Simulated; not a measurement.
Input and command of a plane-wave DFT calculation:

```yaml
crystal:
  lattice:
    - [4.9278087392, 0.0, -0.0233155006]
    - [0.0, 8.2022248587, 0.0]
    - [-2.4441814331, 0.0, 4.4201558419]
  atoms:
    - { symbol: Si, position: [0.5722534855, 0.9384030786, 0.3273621226] }
    - { symbol: Si, position: [0.4277465145, 0.4384030786, 0.6726378774] }
    - { symbol: Si, position: [0.2445996273, 0.0641009252, 0.6720748662] }
    - { symbol: Si, position: [0.7554003727, 0.5641009252, 0.3279251338] }
    - { symbol: O, position: [0.8778614237, 0.0502558393, 0.4356891588] }
    - { symbol: O, position: [0.1221385763, 0.5502558393, 0.5643108412] }
    - { symbol: O, position: [0.3072242608, 0.0011112321, -0.0004002154] }
    - { symbol: O, position: [0.5581645352, 0.4523768489, 0.4364180353] }
    - { symbol: O, position: [0.3458783438, 0.2512530761, 0.6918757246] }
    - { symbol: O, position: [0.6927757392, 0.5011112321, 1.0004002154] }
    - { symbol: O, position: [0.4418354648, 0.9523768489, 0.5635819647] }
    - { symbol: O, position: [0.6541216562, 0.7512530761, 0.3081242754] }
basis:
  ecutwfc: 500
kpoints:
  mp_grid: { grid: [6, 4, 6] }
hamiltonian:
  xc: r2scan
scf:
  occupations: { method: gaussian, width: 0.02 }
output:
  forces: true
  stress: true
  eigenvalues: true
  write_density: true
  write_potential: true
  elf: true
  volumetric_format: npy
relax:
  adjacent_minimum: "off"
  f_tol: 0.005
  max_steps: 80
  cell: { stress_tol: 0.05 }
```

```bash
dft run input.yaml --threads 2 --pin off --max-ram 5120MiB --backend cpu --events-out ev --progress --plain --runs-dir out
```

Processor: Intel(R) Xeon(R) Platinum 8259CL CPU @ 2.50GHz (Skylake/Cascade Lake), 2 threads, on a host shared with other jobs.

Q: How long does it run, and how much memory does it take?

A: About 2.1 min on 2 threads of Intel(R) Xeon(R) Platinum 8259CL CPU @ 2.50GHz (Skylake/Cascade Lake), with other jobs on the host, peak memory 1 GiB. It solves 44 bands at 60 k points (the mesh reduced by symmetry) with about 4525 plane waves (on the last cell), in 12 SCF iterations over 2 ionic steps.
